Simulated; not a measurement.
# CuF2 (P4/mmm): reference runs

How does CuF2 come out in PBEsol? The cell is run as given and disturbed.

Program: an electronic-structure code. These are calculated values, not measurements. Logs are shortened: lines on timing, memory, paths and dates and some standing lists are left out, and cuts for length are marked.

## Step 1: Starting point

The structure is tetragonal, space group P4/mmm (No. 123). Conventional cell: a = 3.747 Å, b = 3.747 Å, c = 3.607 Å, α = 90.00°, β = 90.00°, γ = 90.00°. Cu (site symmetry 4/mmm) is surrounded by 4 F at 1.87 Å. F (site symmetry mmm) has 2 Cu at 1.87 Å as nearest neighbours.

The cell comes from a database or a generator and needn't be the stable form of this composition.

## Step 2: Single point, PBEsol

The input, input.yaml:

```yaml
crystal:
  lattice:
    - [3.747011, 0.0, 0.0]
    - [0.0, 3.747011, 0.0]
    - [0.0, 0.0, 3.607305]
  atoms:
    - { symbol: Cu, position: [0.0, 0.0, 0.0] }
    - { symbol: F, position: [0.0, 0.5, 0.0] }
    - { symbol: F, position: [0.5, 0.0, 0.0] }
kpoints:
  mp_grid: { grid: [7, 7, 7] }
scf:
  occupations: { method: fermi_dirac, width: 0.05 }
hamiltonian:
  xc: pbesol
  pseudopotentials: { kind: all_electron, lapw: { basis_error: 0.001 } }
output:
  forces: true
  stress: true
  eigenvalues: true
  populations: true
```

Potentials or basis: all-electron LAPW, scalar-relativistic.

Launch:

```bash
$ dft run input.yaml --threads 2 --pin off --max-ram 8192MiB --backend cpu --events-out ev --progress --plain --runs-dir out
```

Log:

```text
Warning: RAYON_NUM_THREADS=2 ignored (pool sized by the plan → 2); use --threads N
Cu: projections on atomic orbitals take those of the free atom 1s2 2s2 2p6 3s2 3p6 3d10 4s1, of charge +0.00 (hamiltonian.pseudopotentials.projection_atoms)
F: projections on atomic orbitals take those of the free atom 1s2 2s2 2p5, of charge +0.00 (hamiltonian.pseudopotentials.projection_atoms)
LAPW: plane waves up to 11.365 Å⁻¹, error target 1.0e-3 eV per atom; small_component_spin mean_spin; F in spheres of 0.850 Å, 9 of its electrons in bands, Dirac shells []; Cu in spheres of 1.023 Å, 19 of its electrons in bands, Dirac shells [] (how accurate: hamiltonian.pseudopotentials.lapw.basis_error, Limitations)
Engine: dft, x86_64-unknown-linux-gnu
Pseudopotentials: kind: all_electron
Pseudopotential: Cu, LAPW, valence charge 19, lapw/all_electron/scalar/gaussian/Cu, Koelling and Harmon's equation, gaussian nucleus
Pseudopotential: F, LAPW, valence charge 9, lapw/all_electron/scalar/gaussian/F, Koelling and Harmon's equation, gaussian nucleus
Functional definition: PBEsol
  exchange = pbesol_x
  correlation = pbesol_c
Crystal: 3 atoms, lattice volume = 50.647 Å³
Basis set: ecut = 492.0834499885904 eV, 1261 PW (Γ), exchange–correlation at level 2
Bands: 23, of which v1, the nominal top of the filled ones, is band 19 counted from 1 (18 counted from 0)
Symmetry: 16 space group operations
Space group: P4/mmm (ITA 123), of the structure as read, at distance tolerance 3.7e-5 Å
k-points: 40 of 343
Non-local potential: Cu, projectors of the file, none
Non-local potential: F, projectors of the file, none
Initial density: superposition of atomic densities (chi_scale 0.1, normalization cell, long waves kept (reshape's long-wave potential 0.06 eV rms))
Initial wavefunctions: plane waves of lowest kinetic energy (no species holds an atomic orbital)
Functional: x = pbesol(κ = 0.804, μ = 0.12345679012345678), c = pbesol(β = 0.046)
iter 1 solved again at ethr=1.53e-2 eV; its pass at ethr=1.00e-1 eV (dr2=5.65e0 eV) is discarded
SCF iter   1: F=—  HF=-50421.502935 eV  |F-HF|=—  |Δ(HF+E_count)|=         —  Δρ=9.57e-2  dr2=5.65e0  ethr=1.53e-2  ⟨swp⟩=2.0  Hψ=5943  notcnv=0
preconditioner: auto → LDOS  [metal: Δε(μ)=0.084 eV  Ē_g=14.859 eV  σ=0.050 eV  W_gap=0.39  n_scr=18 (ndim 8)  ℏωp=26.1 eV  f_vac=0.368  D(μ)=1.94/eV (n_scr^D=18)  β→1.0]
iter 2 solved again at ethr=1.04e-3 eV; its pass at ethr=1.53e-2 eV (dr2=3.83e-1 eV) is discarded
SCF iter   2: F=—  HF=-50418.416494 eV  |F-HF|=—  |Δ(HF+E_count)|=    3.09e0  Δρ=2.78e-2  dr2=3.81e-1  ethr=1.04e-3  ⟨swp⟩=2.0  Hψ=4769  notcnv=0
SCF iter   3: F=—  HF=-50418.246308 eV  |F-HF|=—  |Δ(HF+E_count)|=         —  Δρ=1.90e-2  dr2=1.71e-1  ethr=1.03e-3  ⟨swp⟩=3.0  Hψ=2992  notcnv=0
the basis was enlarged: its passes take 360.1 KiB over the memory plan, 2 of 2 planned eigensolver slots
SCF iter   4: F=—  HF=-50418.060826 eV  |F-HF|=—  |Δ(HF+E_count)|=   1.85e-1  Δρ=3.05e-3  dr2=4.60e-3  ethr=4.63e-4  ⟨swp⟩=3.0  Hψ=2982  notcnv=0
SCF iter   5: F=—  HF=-50418.059942 eV  |F-HF|=—  |Δ(HF+E_count)|=   8.85e-4  Δρ=6.62e-4  dr2=9.02e-5  ethr=1.24e-5  ⟨swp⟩=3.0  Hψ=3030  notcnv=0
SCF iter   6: F=—  HF=-50418.059865 eV  |F-HF|=—  |Δ(HF+E_count)|=   7.64e-5  Δρ=4.38e-4  dr2=8.95e-5  ethr=2.44e-7  ⟨swp⟩=3.0  Hψ=3104  notcnv=0
SCF iter   7: F=—  HF=-50418.059828 eV  |F-HF|=—  |Δ(HF+E_count)|=   3.73e-5  Δρ=1.42e-4  dr2=8.73e-6  ethr=2.42e-7  ⟨swp⟩=2.0  Hψ=2630  notcnv=0
SCF iter   8: F=—  HF=-50418.059826 eV  |F-HF|=—  |Δ(HF+E_count)|=   1.49e-6  Δρ=2.51e-5  dr2=2.52e-7  ethr=2.36e-8  ⟨swp⟩=2.8  Hψ=2670  notcnv=0
SCF iter   9: F=-50418.059826 eV  HF=-50418.059826 eV  |F-HF|=9.05e-9  |Δ(HF+E_count)|=   1.19e-8  Δρ=2.82e-6  dr2=3.53e-9  ethr=6.81e-10  ⟨swp⟩=3.0  Hψ=2760  notcnv=0
SCF 1 converged in 9 iterations: F = -50418.059826 eV  dr2 = 3.53e-9
SCF converged after 9 iterations
Free energy (F): -50418.059826 eV
Harris-Foulkes:  -50418.059826 eV  (|F-HF|=9.05e-9)
Internal energy: -50418.051642 eV  (E = F + TS)
E sigma→0 (E₀):  -50418.055734 eV
Entropy (-TS):   -0.008185 eV (-2.728 meV/atom)
Fermi energy:    1.550125 eV
--- Per-component energies (eV) ---
  E_band       = -3332.179403
  E_kinetic    = 51177.056298
  E_xc         = -2349.966743
  E_electrostatic = -99245.141197  (all electrons and nuclei)
  E_smearing   = -0.008185  (= −TS)
  E_closure    = 0.000000  (closes the sum)
  E_atoms      = -50405.792374  (free atoms, spherical and without spin; not in F)
  Σ components = -50418.059826   (vs F -50418.059826, Δ=0.00e0)
  Basis errors (estimates in eV, not in F): energy 5.3e-4 per atom: plane waves 4.8e-4 (3.0e-4 summed), levels above the bands 1.2e-104, relativity 1.9e-7, radial functions 5.1e-5, core shells 3.0e-8; eigenvalues (radial functions only) 4.2e-6; not estimated: angular momenta, meshes, grids; target (lapw.basis_error) 1.0e-3; muffin-tin radii F 0.850 Å, Cu 1.023 Å
--- Forces (eV/Å), atoms counted from 1 ---
  atom   1  Cu    -0.00000000    -0.00000000     0.00000000
  atom   2  F     -0.00000000     0.00000000     0.00000000
  atom   3  F      0.00000000     0.00000000     0.00000000
  max |Σ_I F_I| component: 3.17e-29 eV/Å
--- Stress (GPa, compression-positive) ---
       -4.602894       0.000000       0.000000
        0.000000      -4.602894       0.000000
        0.000000       0.000000       0.005824
  P = ⅓ Tr σ = -3.0667 GPa (-30.667 kbar)
--- Band table (eV; the first three rows and the last of 40) ---
  k-point 0: bands = ["-650.0439", "-650.0439", "-109.9812", "-67.7226", "-67.7226", "-67.0820", "-20.7914", "-20.0856", "-3.4710", "-3.4710", "-1.6955", "-0.8467", "-0.7576", "-0.7576", "-0.3762", "-0.1052", "0.0000", "0.0000", "0.0933", "4.7439", "12.4071", "14.6302", "15.6971"]
  k-point 1: bands = ["-650.0439", "-650.0439", "-109.9812", "-67.7226", "-67.7226", "-67.0821", "-20.7859", "-20.0828", "-3.4605", "-3.4605", "-1.8504", "-0.8891", "-0.7535", "-0.7535", "-0.3749", "-0.0142", "-0.0142", "-0.0044", "0.0935", "5.0218", "12.2242", "13.3876", "15.7677"]
  k-point 2: bands = ["-650.0439", "-650.0439", "-109.9812", "-67.7226", "-67.7226", "-67.0822", "-20.7735", "-20.0764", "-3.4365", "-3.4365", "-2.1451", "-0.9829", "-0.7442", "-0.7442", "-0.3720", "-0.0463", "-0.0463", "0.0939", "0.1769", "5.8116", "10.5062", "13.6743", "15.9525"]
  k-point 39: bands = ["-650.0439", "-650.0439", "-109.9812", "-67.7232", "-67.7232", "-67.0823", "-20.2719", "-20.2360", "-5.3434", "-4.4950", "-3.2708", "-2.3068", "-2.2632", "-0.0855", "0.6252", "0.9470", "0.9591", "0.9755", "3.1134", "7.5693", "12.2193", "12.5193", "13.8520"]
--- Löwdin populations: 3 sites ---
  site symbol       q [e]
     0     Cu     27.7091
     1      F      9.5760
     2      F      9.5760
  spilling = 0.002957 (of n_electrons = 47.000000)
```

It took 11 s on 2 threads of AMD EPYC 7R43 (Zen 3), shared host; peak memory 0.53 GiB.

Results:

```yaml
Free_energy: -50418.0598 eV
Pressure: -3.1 GPa
Band_gap_on_the_k_mesh: none (metal or under the smearing width)
Loewdin_charges: Cu +1.29; F -0.58 e
```

Caveat: an odd number of electrons without spin polarisation forces a metal; a magnetic or distorted state may lie lower; the run has no spin polarisation; semilocal functionals often make such compounds metallic where correlation or magnetic order opens a gap, which also shifts bond lengths.

## Step 3: Single point, PBEsol (atoms moved at random, drawn with an rms of 0.05 Å)

input.yaml, as its differences from that of step 2:

```diff
@@ -6,5 +6,5 @@
   atoms:
-    - { symbol: Cu, position: [0.0, 0.0, 0.0] }
-    - { symbol: F, position: [0.0, 0.5, 0.0] }
-    - { symbol: F, position: [0.5, 0.0, 0.0] }
+    - { symbol: Cu, position: [-0.004655, -0.018615, 0.005823] }
+    - { symbol: F, position: [-0.001676, 0.498417, -0.012772] }
+    - { symbol: F, position: [0.497893, -0.022542, 0.000386] }
 kpoints:
```

Potentials or basis: all-electron LAPW, scalar-relativistic.

Launch:

```bash
$ dft run input.yaml --threads 2 --pin off --max-ram 8192MiB --backend cpu --events-out ev --progress --plain --runs-dir out
```

It took 89 s on 2 threads of AMD EPYC 7R43 (Zen 3), shared host; peak memory 1.1 GiB.

Results (log left out):

```
Free energy            : -50418.0198 eV
Pressure               : -2.6 GPa
Largest force          : 1.150 eV/Å
Band gap on the k mesh : none (metal or under the smearing width)
Loewdin charges        : Cu +1.29; F -0.58 e
```

Forces on the atoms (eV/Å):
```
Cu   0.156  0.995 -0.082
F   -0.012 -1.150  0.035
F   -0.145  0.155  0.047
```

Stress tensor (GPa, compression positive):
```
-4.42 -0.02  0.01
-0.02 -3.37  0.24
 0.01  0.24 -0.02
```

Levels at points of the mesh, in eV from the Fermi level:
```
           k point  band 15  band 16  band 17  band 18  band 19  band 20  band 21  band 22  band 23
(0.00, 0.00, 0.00)    -1.86    -1.66    -1.57    -1.52    -1.42     3.16    10.83    13.04    14.03
```

Caveat: an odd number of electrons without spin polarisation forces a metal; a magnetic or distorted state may lie lower; the run has no spin polarisation; semilocal functionals often make such compounds metallic where correlation or magnetic order opens a gap, which also shifts bond lengths.
